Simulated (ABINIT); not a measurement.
# AgRhO2 (R-3m) in ABINIT: reference runs, part 2 of 2

ABINIT 10.8.3 (patched build).

## 3. Single point, PBE

Input file run.py:

```python
import json, os
import numpy as np
from ase.units import GPa
from ase.calculators.abinit import Abinit, AbinitProfile
from ase.io import read

atoms = read('POSCAR')

profile = AbinitProfile(command='abinit', pp_paths=[os.path.abspath('pseudos')])
params = dict(
    pps='pawxml', xc='PBE',
    ecut=625.8619,
    pawecutdg=1224.5124,
    kptopt=1,
    ngkpt=[10, 10, 10],
    nshiftk=1,
    shiftk=[0.0, 0.0, 0.0],
    ixc=11,
    nband=24,
    occopt=3,
    tsmear=0.05,
    nstep=100,
    tolvrs=1e-09,
    prtwf=0,
    prtden=0,
)

atoms.calc = Abinit(profile=profile, directory='run', **params)
energy = atoms.get_potential_energy()
forces = atoms.get_forces()
stress = atoms.get_stress()
print(f'energy {energy:.6f} eV')
print('forces (eV/A)')
print(np.round(forces, 5))
print('stress (GPa, Voigt, tension positive)', np.round(stress / GPa, 4))
json.dump(dict(energy=energy, forces=forces.tolist(), stress=stress.tolist(), cell=atoms.cell.tolist(), frac=atoms.get_scaled_positions(wrap=False).tolist()), open('results.json', 'w'))
```

Input file POSCAR:

```
AgRhO2
1.0
    1.5592178274      0.9002148324      6.3331222100
   -1.5592178274      0.9002148324      6.3331222100
    0.0000000000     -1.8004296647      6.3331222100
Ag Rh O
1 1 2
Direct
    0.0000000000      0.0000000000      0.0000000000
    0.5000000000      0.5000000000      0.5000000000
    0.1130250000      0.1130250000      0.1130250000
    0.8869750000      0.8869750000      0.8869750000
```

Potentials or basis: JTH PAW PBE v2.0.

Launch:

```sh
$ python run.py
```

The program printed:

```text
energy -4948.824729 eV
forces (eV/A)
[[-0.      -0.      -0.     ]
 [-0.      -0.      -0.     ]
 [-0.      -0.       0.19129]
 [ 0.       0.      -0.19129]]
stress (GPa, Voigt, tension positive) [ 2.8044  2.8044  3.1878 -0.      0.      0.    ]
```

abinit.in:

```text
ecut 625.8619 eV
ixc 11
kptopt 1
natom 4
nband 24
ngkpt
10 10 10
nshiftk 1
nsppol 1
nstep 100
occopt 3
pawecutdg 1224.5124 eV
prtden 0
prtwf 0
shiftk
0.0 0.0 0.0
tolvrs 1e-09
tsmear 0.05 eV
#Definition of the unit cell
acell
1.00000000000000 1.00000000000000 1.00000000000000 Angstrom
rprim
1.55921782740000 0.90021483240000 6.33312221000000
-1.55921782740000 0.90021483240000 6.33312221000000
0.00000000000000 -1.80042966470000 6.33312221000000
chkprim 0 # Allow non-primitive cells
#Definition of the atom types
ntypat 3
znucl 8 45 47
#Enumerate different atomic species
typat
 3 2 1 1
pseudos "./pseudos/O.GGA_PBE-JTH.xml,
./pseudos/Rh.GGA_PBE-JTH.xml,
./pseudos/Ag.GGA_PBE-JTH.xml"
#Definition of the atoms
xcart
0.00000000000000 0.00000000000000 0.00000000000000
0.00000000000000 0.00000000009449 17.95179974753266
0.00000000000000 0.00000000002136 4.05800433292976
0.00000000000000 0.00000000016761 31.84559516213555
chkexit 1 # abinit.exit file in the running directory terminates after the current SCF
```

abinit.abo:

```text
.Version 10.8.3 of ABINIT
 Symmetries : space group R-3 m (#166); Bravais hR (rhombohedral)
================================================================================
 Values of the parameters that define the memory need of the present run
     intxc =       0    ionmov =       0      iscf =      17    lmnmax =      18
     lnmax =       6     mgfft =      54  mpssoang =       3    mqgrid =    3001
     natom =       4  nloc_mem =       2    nspden =       1   nspinor =       1
    nsppol =       1      nsym =      12    n1xccc =       1    ntypat =       3
    occopt =       3   xclevel =       2
       mpw =        1916          nfft =      157464          nkpt =         116
 PAW method is used; the additional fine FFT grid is defined by:
   mgfftf=        80    nfftf =    512000
================================================================================
================================================================================

--------------------------------------------------------------------------------
------------- Echo of variables that govern the present computation ------------
--------------------------------------------------------------------------------
 -outvars: echo values of preprocessed input variables --------
            acell      1.8897261259E+00  1.8897261259E+00  1.8897261259E+00 Bohr
              amu      1.59994000E+01  1.02905500E+02  1.07868200E+02
          chkexit           1
          chkprim           0
             ecut      2.30000006E+01 Hartree
                       outvar_i_n : Printing only first  50 k-points.
              ixc          11
                       outvar_i_n : Printing only first  50 k-points.
         kptrlatt       10    0    0      0   10    0      0    0   10
          kptrlen      5.89298933E+01
            natom           4
            nband          24
            ngfft          54      54      54
          ngfftdg          80      80      80
             nkpt         116
            nstep         100
             nsym          12
           ntypat           3
                       prtocc : prtvol=0, do not print more k-points.
           occopt           3
        pawecutdg      4.50000007E+01 Hartree
         pawxcdev           0
           prtden           0
            prtwf           0
            rprim      1.5592178274E+00  9.0021483240E-01  6.3331222100E+00
                      -1.5592178274E+00  9.0021483240E-01  6.3331222100E+00
                       0.0000000000E+00 -1.8004296647E+00  6.3331222100E+00
          spgroup         166
           tolvrs      1.00000000E-09
           tsmear      1.83746611E-03 Hartree
            typat      3  2  1  1
           useylm           1
                       outvars : Printing only first  50 k-points.
           xangst      0.0000000000E+00  0.0000000000E+00  0.0000000000E+00
                       0.0000000000E+00  5.0000059476E-11  9.4996833150E+00
                       1.2868655788E-17  1.1302486696E-11  2.1474034136E+00
                       2.2829824365E-16  8.8697591063E-11  1.6851963216E+01
[... 184 lines left out ...]
 length scales=  1.889726125908  1.889726125908  1.889726125908 bohr
              =  1.000000000000  1.000000000000  1.000000000000 angstroms
 Fermi (or HOMO) energy (hartree) =   0.22728   Average Vxc (hartree)=  -0.41368
 Eigenvalues (hartree) for nkpt= 116  k points:
 kpt#   1, nband= 24, wtk=  0.00100, kpt=  0.0000  0.0000  0.0000 (reduced coord)
  -2.66816   -1.48825   -1.48825   -1.48450   -0.50120   -0.45322   -0.05812   -0.01407
  -0.01407    0.03620    0.07477    0.07477    0.08311    0.10026    0.10026    0.11758
   0.11758    0.16178    0.16178    0.18284    0.26241    0.32254    0.32254    0.42597
      occupation numbers for kpt#   1
   2.00000    2.00000    2.00000    2.00000    2.00000    2.00000    2.00000    2.00000
   2.00000    2.00000    2.00000    2.00000    2.00000    2.00000    2.00000    2.00000
   2.00000    2.00000    2.00000    2.00000    0.00000    0.00000    0.00000    0.00000
 prteigrs : prtvol=0 or 1, do not print more k-points.

--- !EnergyTerms
iteration_state     : {dtset: 1, }
comment             : Components of total free energy in Hartree
kinetic             :  4.00632027981970E+01
hartree             :  5.44810686061527E+01
xc                  : -2.31168509079714E+01
Ewald energy        : -1.25925452021638E+02
psp_core            :  7.96169496692285E+00
local_psp           : -1.63720435966141E+02
PAW spherical_terms :  2.83908317070612E+01
internal            : -1.81865940817417E+02
'-kT*entropy'       : -1.35393954720839E-05
total_energy        : -1.81865954356812E+02
total_energy_eV     : -4.94882472899717E+03
...

--- !EnergyTermsDC
iteration_state     : {dtset: 1, }
comment             : '"Double-counting" decomposition of free energy'
band_energy         : -1.37676896751189E+01
Ewald energy        : -1.25925452021638E+02
psp_core            :  7.96169496692285E+00
xc_dc               : -5.95860586769458E+01
PAW spherical_terms :  9.45156619400155E+00
internal            : -1.81865939212778E+02
'-kT*entropy'       : -1.35393954720839E-05
total_energy_dc     : -1.81865952752174E+02
total_energy_dc_eV  : -4.94882468533273E+03
...

--- !EnergyTermsWithPAWCore
iteration_state     : {dtset: 1, }
comment             : 'Components of total free energy, including PAW core contributions'
Total energy        : -1.02509661466556E+04
Total energy DC     : -1.02509661450510E+04
Total energy (eV)   : -2.78942999211122E+05
Total energy DC (eV): -2.78942999167458E+05
...

 Cartesian components of stress tensor (hartree/bohr^3)
  sigma(1 1)=  9.53206642E-05  sigma(3 2)= -1.16934261E-13
  sigma(2 2)=  9.53206646E-05  sigma(3 1)=  0.00000000E+00
  sigma(3 3)=  1.08351296E-04  sigma(2 1)=  0.00000000E+00

-Cartesian components of stress tensor (GPa)         [Pressure= -2.9322E+00 GPa]
- sigma(1 1)=  2.80443076E+00  sigma(3 2)= -3.44032475E-09
- sigma(2 2)=  2.80443078E+00  sigma(3 1)=  0.00000000E+00
- sigma(3 3)=  3.18780520E+00  sigma(2 1)=  0.00000000E+00

== END DATASET(S) ==============================================================
================================================================================

 -outvars: echo values of variables after computation  --------
            acell      1.8897261259E+00  1.8897261259E+00  1.8897261259E+00 Bohr
           etotal     -1.8186595275E+02
            fcart     -0.0000000000E+00 -0.0000000000E+00 -0.0000000000E+00
                      -0.0000000000E+00 -0.0000000000E+00 -0.0000000000E+00
                      -2.4520337487E-18 -1.9643658469E-18  3.7200344709E-03
                       2.4520337487E-18  1.9643658469E-18 -3.7200344709E-03
            rprim      1.5592178274E+00  9.0021483240E-01  6.3331222100E+00
                      -1.5592178274E+00  9.0021483240E-01  6.3331222100E+00
                       0.0000000000E+00 -1.8004296647E+00  6.3331222100E+00
           strten      9.5320664230E-05  9.5320664625E-05  1.0835129634E-04
                      -1.1693426135E-13  0.0000000000E+00  0.0000000000E+00
           xangst      0.0000000000E+00  0.0000000000E+00  0.0000000000E+00
                       0.0000000000E+00  5.0000059476E-11  9.4996833150E+00
                       1.2868655788E-17  1.1302486696E-11  2.1474034136E+00
                       2.2829824365E-16  8.8697591063E-11  1.6851963216E+01
             xred      0.0000000000E+00  0.0000000000E+00  0.0000000000E+00
                       5.0000000000E-01  5.0000000000E-01  5.0000000000E-01
                       1.1302500001E-01  1.1302500001E-01  1.1302500001E-01
                       8.8697499999E-01  8.8697499999E-01  8.8697499999E-01
 Calculation completed.
```

Wall time 11 min (1 thread of Intel Xeon Platinum 8488C (Sapphire Rapids), shared host); peak memory 0.46 GiB.

What came out:

* Free energy: -4948.8247 eV
* Pressure: -2.9 GPa
* Largest force: 0.191 eV/Å
* Band gap on the k mesh: 0.43 eV, indirect (least direct gap 0.61 eV)
* Valence electrons inside the program's atomic spheres: Ag 9.73; Rh 14.81; O 4.49

Forces in eV/Å, atoms in the order of the input:
```
Ag   0.000  0.000  0.000
Rh   0.000  0.000  0.000
O    0.000  0.000  0.191
O    0.000  0.000 -0.191
```

A k mesh can miss the band edges. A hybrid or GW would open this gap; PBE tends to underestimate it.
